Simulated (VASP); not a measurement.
# AlP (F-43m) in VASP: further runs, part 2 of 2

VASP 6.6.1. Earlier steps stand in the parts before.

**3. G0W0 quasiparticle levels, PBE**

POSCAR

```
AlP
1.0
    0.0000000000      2.7255000000      2.7255000000
    2.7255000000      0.0000000000      2.7255000000
    2.7255000000      2.7255000000      0.0000000000
P Al
1 1
Direct
    0.7500000000      0.7500000000      0.7500000000
    0.0000000000      0.0000000000      0.0000000000
```

INCAR.step1

```
PREC = Accurate
ENCUT = 450
EDIFF = 1E-8
ISMEAR = 0
SIGMA = 0.01
LREAL = False
LASPH = True
NELM = 60
ALGO = Normal
LWAVE = True
LCHARG = False
GGA = PE
```

INCAR.step2

```
PREC = Accurate
ENCUT = 450
EDIFF = 1E-8
ISMEAR = 0
SIGMA = 0.01
LREAL = False
LASPH = True
NELM = 1
ALGO = Exact
LWAVE = True
LCHARG = False
GGA = PE
NBANDS = 16
LOPTICS = True
ISTART = 1
```

INCAR.step3

```
PREC = Accurate
ENCUT = 450
EDIFF = 1E-8
ISMEAR = 0
SIGMA = 0.01
LREAL = False
LASPH = True
ALGO = EVGW0
LWAVE = False
LCHARG = False
GGA = PE
NELMGW = 1
NBANDS = 16
ENCUTGW = 200
NOMEGA = 48
PRECFOCK = Fast
ISTART = 1
NBANDSGW = 12
```

KPOINTS

```
Automatic mesh
0
Gamma
  3 3 3
```

Potentials or basis: VASP PAW PBE potentials, release 64 (P_GW, Al_GW).

Run with:

```
$ cat potpaw_PBE.64/P_GW/POTCAR potpaw_PBE.64/Al_GW/POTCAR > POTCAR
$ cp INCAR.step1 INCAR
$ mpirun -np 1 vasp_std > vasp.out
$ cp INCAR.step2 INCAR
$ mpirun -np 1 vasp_std > vasp.out
$ cp INCAR.step3 INCAR
$ mpirun -np 1 vasp_std > vasp.out
```

OUTCAR:

```text
PREC = Accurate
   ENCUT = 450
   EDIFF = 1E-8
   ISMEAR = 0
   LREAL = False
   LASPH = True
   GGA = PE
   NELMGW = 1
   ENCUTGW = 200
   PRECFOCK = Fast
   ISTART = 1

 Found      4 irreducible k-points:

 Following reciprocal coordinates:
            Coordinates               Weight
  0.000000  0.000000  0.000000      1.000000
  0.333333  0.000000  0.000000      8.000000
  0.333333  0.333333  0.000000      6.000000
 -0.333333  0.333333  0.000000     12.000000
   k-points           NKPTS =      4   k-points in BZ     NKDIM =     27   number of bands    NBANDS=     16
   number of dos      NEDOS =    301   number of ions     NIONS =      2
   total plane-waves  NPLWV =  21952
   dimension x,y,z NGX =    28 NGY =   28 NGZ =   28
   dimension x,y,z NGXF=    56 NGYF=   56 NGZF=   56
   ions per type =               1   1
   NGX,Y,Z   is equivalent  to a cutoff of  12.08, 12.08, 12.08 a.u.
   NGXF,Y,Z  is equivalent  to a cutoff of  24.15, 24.15, 24.15 a.u.
 SYSTEM =  unknown system
   PREC   = accura    normal or accurate (medium, high low for compatibility)
   ISTART =      1    job   : 0-new  1-cont  2-samecut
   ICHARG =      0    charge: 1-file 2-atom 10-const
   ISPIN  =      1    spin polarized calculation?
   LNONCOLLINEAR =      F non collinear calculations
   LSORBIT =      F    spin-orbit coupling
   LASPH  =      T    aspherical Exc in radial PAW
   ENCUT  =  450.0 eV  33.07 Ry    5.75 a.u.   6.67  6.67  6.67*2*pi/ulx,y,z
   NELM   =     60;   NELMIN=  2; NELMDL=  0     # of ELM steps
   EDIFF  = 0.1E-07   stopping-criterion for ELM
   LREAL  =      F    real-space projection
   EDIFFG = 0.1E-06   stopping-criterion for IOM
   NSW    =      0    number of steps for IOM
   IBRION =     -1    ionic relax: 0-MD 1-quasi-New 2-CG
   NFREE  =      0    steps in history (QN), initial steepest desc. (CG)
   ISIF   =      0    stress and relaxation
   ISYM   =      3    0-nonsym 1-usesym 2-fastsym
   POTIM  = 0.5000    time-step for ionic-motion
   TEBEG  =    0.0;   TEEND  =   0.0 temperature during run
   PSTRESS=    0.0 pullay stress
   NELECT =       8.0000    total number of electrons
   NUPDOWN=      -1.0000    fix difference up-down
   EMIN   =  10.00;   EMAX   =-10.00  energy-range for DOS
   EFERMI =   0.00;   METHOD = LEGACY
   ISMEAR =     0;   SIGMA  =   0.01  broadening in eV -4-tet -1-fermi 0-gaus
   EFERMI_NEDOS =   21; number of points for ismear=-14 and -15
   IALGO  =     38    algorithm
   IMIX   =      4    mixing-type and parameters
     AMIX     =   0.40;   BMIX     =  1.00
     AMIX_MAG =   1.60;   BMIX_MAG =  1.00
  volume/ion in A,a.u.               =      20.25       136.63
  Fermi-wavevector in a.u.,A,eV,Ry     =   0.953488  1.801831 12.369596  0.909140
  Thomas-Fermi vector in A             =   2.082148
   LORBIT       =      0    0 simple, 1 ext, 2 COOP (PROOUT), +10 PAW based schemes
   GGA     = PE    functional components
   LHFCALC =     T    Hartree Fock is set to
   PRECFOCK=fast      Normal, Fast or Accurate (Low or Medium for compatibility)
   ENCUT4O =  -1.0   cutoff for four orbital integrals eV
   NKREDX  =     1    reduce k-point grid by
   NKREDY  =     1    reduce k-point grid by
   NKREDZ  =     1    reduce k-point grid by
   AEXX    =    1.0000 exact exchange contribution
   HFSCREEN=    0.0000 screening length (either q_TF or 0.3 A-1)
   HFSCREENC=   0.0000 screening length for correlation (either q_TF or 0.3 A-1)
   ENCUTFOCK=  -1.0 apply spherical cutoff to Coloumb kernel
   IVDW    =     0    specifies the selected vdW correction
   LEPSILON=     F    determine dielectric tensor
   LRPA    =     F    only Hartree local field effects (RPA)
   LRPAFORCE           =     F    calculate RPA forces
   ENCUTGW             = 200.0    cutoff for response function in eV
   ENCUTGWSOFT         = 160.0    soft cutoff for Coulomb kernel in GW response function in eV
   ENCUTLF             =  -1.0    cutoff for local field effects
   NELMGW              =     1    number of iterations in solving QP/BSE equation
   NELMHF              =     1    number of iterations in the inner HF iteration
   NKREDLFX            =     1    NKREDLFY  =   1   NKREDLFZ  =   1
 non-spin polarized calculation
 Gauss-broadening in eV      SIGMA  =   0.01
  energy-cutoff  :      450.00
  volume of cell :       40.49
 maximum number of plane-waves:       893
 NGX is ok and might be reduce to    28
  NGX = 16; NGY = 16; NGZ = 16
   NGX = 13   NGY = 13   NGZ = 13
 maximum number of plane-waves:       266

 QP shifts <psi_nk| G(iteration)W_0 |psi_nk>: iteration 1
 for sc-GW calculations column KS-energies equals QP-energies in previous step
 and V_xc(KS)=  KS-energies - (<T + V_ion + V_H > + <T+V_H+V_ion>^1  + <V_x>^1)

 k-point   1 :       0.0000    0.0000    0.0000
  band No.  KS-energies  QP-energies   sigma(KS)   V_xc(KS)     V^pw_x(r,r')   Z            occupation Imag(sigma)

      1      -7.5325      -7.5692     -11.1147     -11.0661     -18.3884       0.7551       2.0000       1.5437
      2       4.0186       4.1797     -11.7773     -11.9873     -14.4720       0.7669       2.0000       0.0852
      3       4.0186       4.1797     -11.7773     -11.9873     -14.4720       0.7669       2.0000       0.0852
      4       4.0186       4.1797     -11.7773     -11.9873     -14.4720       0.7669       2.0000       0.0852
      5       7.3455       8.3570      -8.8198     -10.1275      -5.2000       0.7735       0.0000      -0.0895
      6       8.5126       9.6476      -8.1794      -9.6479      -4.7204       0.7729       0.0000      -0.1031
      7       8.5126       9.6476      -8.1794      -9.6479      -4.7204       0.7729       0.0000      -0.1031
      8       8.5126       9.6476      -8.1794      -9.6479      -4.7204       0.7729       0.0000      -0.1031
      9      12.7747      14.2821      -7.9679      -9.9378      -4.1382       0.7652       0.0000      -0.1848
     10      12.7747      14.2821      -7.9679      -9.9378      -4.1382       0.7652       0.0000      -0.1848
     11      14.2953      15.1787      -6.6299      -7.7231      -2.1975       0.8082       0.0000      -0.4266
     12      16.2347      17.2446      -6.6839      -7.9861      -2.0547       0.7755       0.0000      -0.6250
[... 36 lines left out ...]
      1      -5.3117      -5.2381     -11.9474     -12.0561     -18.5217       0.6781       2.0000       0.9334
      2      -0.9402      -1.1272     -10.6733     -10.4171     -14.5550       0.7297       2.0000       0.2376
      3       0.4339       0.2504     -10.4043     -10.1583     -13.5865       0.7460       2.0000       0.1629
      4       2.5228       2.5284     -11.2691     -11.2765     -14.1946       0.7580       2.0000       0.1025
      5       6.7839       7.6198      -7.7187      -8.7830      -4.3897       0.7854       0.0000      -0.0813
      6      10.4000      11.5480      -8.5571     -10.0455      -4.9274       0.7714       0.0000      -0.1499
      7      11.5511      12.7880      -8.2096      -9.8324      -4.1493       0.7622       0.0000      -0.2199
      8      11.8214      13.1933      -8.8602     -10.6622      -5.0235       0.7614       0.0000      -0.1957
      9      12.9114      14.3134      -7.9796      -9.8046      -4.0419       0.7682       0.0000      -0.2533
     10      12.9183      14.0085      -7.8745      -9.3301      -3.2712       0.7490       0.0000      -0.3309
     11      19.2473      20.6873      -6.8800      -8.7317      -2.4092       0.7777       0.0000      -0.7553
     12      19.7016      21.1226      -6.9147      -8.7127      -2.3057       0.7904       0.0000      -0.8658
```

The run converged, but some of its settings lie outside the range that counts as converged, so its numbers aren't taken as properties of the crystal.

Results:

* Band gap on the k mesh, mean-field level: 2.15 eV, indirect (least direct gap 3.33 eV)
* Quasiparticle gap: 2.75 eV
* Least direct quasiparticle gap: 4.18 eV

Caveat: the k mesh is coarse (spacing up to 0.67 Å⁻¹), so the values aren't converged; bands, screening cutoff and mesh are small and nothing is extrapolated, so the quasiparticle values aren't converged; an odd mesh through Γ misses points on the zone boundary, where band edges often lie.

**4. G0W0 quasiparticle levels, PBE**

POSCAR is that of step 3.

INCAR.step1 is that of step 3.

Changes to INCAR.step2 since step 3:

```diff
@@ -12,3 +12,3 @@
 GGA = PE
-NBANDS = 16
+NBANDS = 28
 LOPTICS = True
```

Changes to INCAR.step3 since step 3:

```diff
@@ -12,3 +12,3 @@
 NELMGW = 1
-NBANDS = 16
+NBANDS = 28
 ENCUTGW = 200
```

KPOINTS is that of step 3.

Potentials or basis: VASP PAW PBE potentials, release 64 (P_GW, Al_GW).

Run with:

```
$ cat potpaw_PBE.64/P_GW/POTCAR potpaw_PBE.64/Al_GW/POTCAR > POTCAR
$ cp INCAR.step1 INCAR
$ mpirun -np 1 vasp_std > vasp.out
$ cp INCAR.step2 INCAR
$ mpirun -np 1 vasp_std > vasp.out
$ cp INCAR.step3 INCAR
$ mpirun -np 1 vasp_std > vasp.out
```

OUTCAR:

```text
PREC = Accurate
   ENCUT = 450
   EDIFF = 1E-8
   ISMEAR = 0
   LREAL = False
   LASPH = True
   GGA = PE
   NELMGW = 1
   ENCUTGW = 200
   PRECFOCK = Fast
   ISTART = 1

 Found      4 irreducible k-points:

 Following reciprocal coordinates:
            Coordinates               Weight
  0.000000  0.000000  0.000000      1.000000
  0.333333  0.000000  0.000000      8.000000
  0.333333  0.333333  0.000000      6.000000
 -0.333333  0.333333  0.000000     12.000000
   k-points           NKPTS =      4   k-points in BZ     NKDIM =     27   number of bands    NBANDS=     28
   number of dos      NEDOS =    301   number of ions     NIONS =      2
   total plane-waves  NPLWV =  21952
   dimension x,y,z NGX =    28 NGY =   28 NGZ =   28
   dimension x,y,z NGXF=    56 NGYF=   56 NGZF=   56
   ions per type =               1   1
   NGX,Y,Z   is equivalent  to a cutoff of  12.08, 12.08, 12.08 a.u.
   NGXF,Y,Z  is equivalent  to a cutoff of  24.15, 24.15, 24.15 a.u.
 SYSTEM =  unknown system
   PREC   = accura    normal or accurate (medium, high low for compatibility)
   ISTART =      1    job   : 0-new  1-cont  2-samecut
   ICHARG =      0    charge: 1-file 2-atom 10-const
   ISPIN  =      1    spin polarized calculation?
   LNONCOLLINEAR =      F non collinear calculations
   LSORBIT =      F    spin-orbit coupling
   LASPH  =      T    aspherical Exc in radial PAW
   ENCUT  =  450.0 eV  33.07 Ry    5.75 a.u.   6.67  6.67  6.67*2*pi/ulx,y,z
   NELM   =     60;   NELMIN=  2; NELMDL=  0     # of ELM steps
   EDIFF  = 0.1E-07   stopping-criterion for ELM
   LREAL  =      F    real-space projection
   EDIFFG = 0.1E-06   stopping-criterion for IOM
   NSW    =      0    number of steps for IOM
   IBRION =     -1    ionic relax: 0-MD 1-quasi-New 2-CG
   NFREE  =      0    steps in history (QN), initial steepest desc. (CG)
   ISIF   =      0    stress and relaxation
   ISYM   =      3    0-nonsym 1-usesym 2-fastsym
   POTIM  = 0.5000    time-step for ionic-motion
   TEBEG  =    0.0;   TEEND  =   0.0 temperature during run
   PSTRESS=    0.0 pullay stress
   NELECT =       8.0000    total number of electrons
   NUPDOWN=      -1.0000    fix difference up-down
   EMIN   =  10.00;   EMAX   =-10.00  energy-range for DOS
   EFERMI =   0.00;   METHOD = LEGACY
   ISMEAR =     0;   SIGMA  =   0.01  broadening in eV -4-tet -1-fermi 0-gaus
   EFERMI_NEDOS =   21; number of points for ismear=-14 and -15
   IALGO  =     38    algorithm
   IMIX   =      4    mixing-type and parameters
     AMIX     =   0.40;   BMIX     =  1.00
     AMIX_MAG =   1.60;   BMIX_MAG =  1.00
  volume/ion in A,a.u.               =      20.25       136.63
  Fermi-wavevector in a.u.,A,eV,Ry     =   0.953488  1.801831 12.369596  0.909140
  Thomas-Fermi vector in A             =   2.082148
   LORBIT       =      0    0 simple, 1 ext, 2 COOP (PROOUT), +10 PAW based schemes
   GGA     = PE    functional components
   LHFCALC =     T    Hartree Fock is set to
   PRECFOCK=fast      Normal, Fast or Accurate (Low or Medium for compatibility)
   ENCUT4O =  -1.0   cutoff for four orbital integrals eV
   NKREDX  =     1    reduce k-point grid by
   NKREDY  =     1    reduce k-point grid by
   NKREDZ  =     1    reduce k-point grid by
   AEXX    =    1.0000 exact exchange contribution
   HFSCREEN=    0.0000 screening length (either q_TF or 0.3 A-1)
   HFSCREENC=   0.0000 screening length for correlation (either q_TF or 0.3 A-1)
   ENCUTFOCK=  -1.0 apply spherical cutoff to Coloumb kernel
   IVDW    =     0    specifies the selected vdW correction
   LEPSILON=     F    determine dielectric tensor
   LRPA    =     F    only Hartree local field effects (RPA)
   LRPAFORCE           =     F    calculate RPA forces
   ENCUTGW             = 200.0    cutoff for response function in eV
   ENCUTGWSOFT         = 160.0    soft cutoff for Coulomb kernel in GW response function in eV
   ENCUTLF             =  -1.0    cutoff for local field effects
   NELMGW              =     1    number of iterations in solving QP/BSE equation
   NELMHF              =     1    number of iterations in the inner HF iteration
   NKREDLFX            =     1    NKREDLFY  =   1   NKREDLFZ  =   1
 non-spin polarized calculation
 Gauss-broadening in eV      SIGMA  =   0.01
  energy-cutoff  :      450.00
  volume of cell :       40.49
 maximum number of plane-waves:       893
 NGX is ok and might be reduce to    28
  NGX = 16; NGY = 16; NGZ = 16
   NGX = 13   NGY = 13   NGZ = 13
 maximum number of plane-waves:       266

 QP shifts <psi_nk| G(iteration)W_0 |psi_nk>: iteration 1
 for sc-GW calculations column KS-energies equals QP-energies in previous step
 and V_xc(KS)=  KS-energies - (<T + V_ion + V_H > + <T+V_H+V_ion>^1  + <V_x>^1)

 k-point   1 :       0.0000    0.0000    0.0000
  band No.  KS-energies  QP-energies   sigma(KS)   V_xc(KS)     V^pw_x(r,r')   Z            occupation Imag(sigma)

      1      -7.5325      -7.8340     -11.4661     -11.0661     -18.3884       0.7538       2.0000       1.4318
      2       4.0186       3.8401     -12.2192     -11.9873     -14.4720       0.7698       2.0000       0.0863
      3       4.0186       3.8401     -12.2192     -11.9873     -14.4720       0.7698       2.0000       0.0863
      4       4.0186       3.8401     -12.2192     -11.9873     -14.4720       0.7698       2.0000       0.0863
      5       7.3455       8.0180      -9.2575     -10.1275      -5.2000       0.7731       0.0000      -0.0960
      6       8.5126       9.2514      -8.6768      -9.6479      -4.7204       0.7608       0.0000      -0.1002
      7       8.5126       9.2514      -8.6768      -9.6479      -4.7204       0.7608       0.0000      -0.1002
      8       8.5126       9.2514      -8.6768      -9.6479      -4.7204       0.7608       0.0000      -0.1002
      9      12.7747      13.7280      -8.6935      -9.9378      -4.1382       0.7662       0.0000      -0.1810
     10      12.7747      13.7280      -8.6935      -9.9378      -4.1382       0.7662       0.0000      -0.1810
     11      14.2953      14.6367      -7.2940      -7.7231      -2.1975       0.7957       0.0000      -0.4178
     12      16.2347      16.6704      -7.4123      -7.9861      -2.0547       0.7593       0.0000      -0.6077

 k-point   2 :       0.3333    0.0000    0.0000
  band No.  KS-energies  QP-energies   sigma(KS)   V_xc(KS)     V^pw_x(r,r')   Z            occupation Imag(sigma)

      1      -6.4231      -6.6113     -11.7203     -11.4445     -18.3317       0.6820       2.0000       1.0984
      2      -0.3697      -0.7827     -11.0303     -10.4656     -14.3445       0.7313       2.0000       0.2010
      3       3.3930       3.1615     -12.0103     -11.7084     -14.3647       0.7668       2.0000       0.0872
      4       3.3930       3.1615     -12.0103     -11.7084     -14.3647       0.7668       2.0000       0.0872
      5       7.0417       7.6985      -8.8017      -9.6493      -4.9779       0.7748       0.0000      -0.0852
      6       8.9975       9.7081      -8.5157      -9.4455      -4.4446       0.7642       0.0000      -0.1117
      7       8.9975       9.7081      -8.5157      -9.4455      -4.4446       0.7642       0.0000      -0.1117
      8      11.9581      12.4801      -8.8078      -9.5116      -3.9971       0.7419       0.0000      -0.2376
      9      13.0822      13.8936      -8.6575      -9.7322      -3.9048       0.7551       0.0000      -0.2640
     10      13.0822      13.8936      -8.6575      -9.7322      -3.9048       0.7551       0.0000      -0.2640
     11      14.3335      14.7713      -7.7422      -8.3012      -2.6728       0.7833       0.0000      -0.4018
     12      19.3092      19.9768      -8.2471      -9.1573      -2.4778       0.7335       0.0000      -0.7538

 k-point   3 :       0.3333    0.3333    0.0000
  band No.  KS-energies  QP-energies   sigma(KS)   V_xc(KS)     V^pw_x(r,r')   Z            occupation Imag(sigma)

      1      -6.0259      -6.2143     -11.8546     -11.5766     -18.3027       0.6778       2.0000       0.9921
      2      -0.0355      -0.3912     -11.3897     -10.9059     -14.6450       0.7353       2.0000       0.1891
      3       2.2577       1.9297     -11.5716     -11.1367     -14.1656       0.7541       2.0000       0.1038
      4       2.2577       1.9297     -11.5716     -11.1367     -14.1656       0.7541       2.0000       0.1038
      5       6.1650       6.6128      -8.0307      -8.6047      -4.3766       0.7803       0.0000      -0.0799
      6       7.1497       7.7128      -8.2367      -8.9580      -4.4708       0.7807       0.0000      -0.0847
      7      12.4416      13.2888      -9.2732     -10.4213      -4.4706       0.7379       0.0000      -0.2478
      8      12.4416      13.2888      -9.2732     -10.4213      -4.4706       0.7379       0.0000      -0.2478
      9      13.6936      14.5159      -9.5559     -10.6444      -4.5671       0.7555       0.0000      -0.3089
     10      14.8508      15.8080      -8.8244     -10.1043      -3.8651       0.7479       0.0000      -0.3565
     11      18.3876      19.2433      -8.8015      -9.9633      -2.9702       0.7365       0.0000      -0.7843
     12      18.3876      19.2433      -8.8015      -9.9633      -2.9702       0.7365       0.0000      -0.7843

 k-point   4 :      -0.3333    0.3333    0.0000
  band No.  KS-energies  QP-energies   sigma(KS)   V_xc(KS)     V^pw_x(r,r')   Z            occupation Imag(sigma)

      1      -5.3117      -5.4772     -12.2995     -12.0561     -18.5217       0.6797       2.0000       0.8695
      2      -0.9402      -1.3664     -11.0025     -10.4171     -14.5550       0.7281       2.0000       0.2255
      3       0.4339       0.0060     -10.7325     -10.1583     -13.5865       0.7453       2.0000       0.1507
      4       2.5228       2.2190     -11.6775     -11.2765     -14.1946       0.7577       2.0000       0.0987
      5       6.7839       7.2858      -8.1410      -8.7830      -4.3897       0.7818       0.0000      -0.0841
      6      10.4000      11.1208      -9.1158     -10.0455      -4.9274       0.7753       0.0000      -0.1498
      7      11.5511      12.3156      -8.8050      -9.8324      -4.1493       0.7442       0.0000      -0.2153
      8      11.8214      12.6851      -9.4983     -10.6622      -5.0235       0.7421       0.0000      -0.1914
      9      12.9114      13.7406      -8.7127      -9.8046      -4.0419       0.7594       0.0000      -0.2474
     10      12.9183      13.5364      -8.5002      -9.3301      -3.2712       0.7448       0.0000      -0.3271
     11      19.2473      19.8711      -7.9042      -8.7317      -2.4092       0.7539       0.0000      -0.7360
     12      19.7016      20.2713      -7.9705      -8.7127      -2.3057       0.7676       0.0000      -0.8444
```

These settings aren't checked as converged: the numbers below hold their error.

What came out:

```yaml
Band_gap_on_the_k_mesh_mean-field_level: 2.15 eV, indirect (least direct gap 3.33 eV)
Quasiparticle_gap: 2.77 eV
Least_direct_quasiparticle_gap: 4.18 eV
```

Caveat: the k mesh is coarse (spacing up to 0.67 Å⁻¹), so the values aren't converged; bands, screening cutoff and mesh are small and nothing is extrapolated, so the quasiparticle values aren't converged; an odd mesh through Γ misses points on the zone boundary, where band edges often lie.
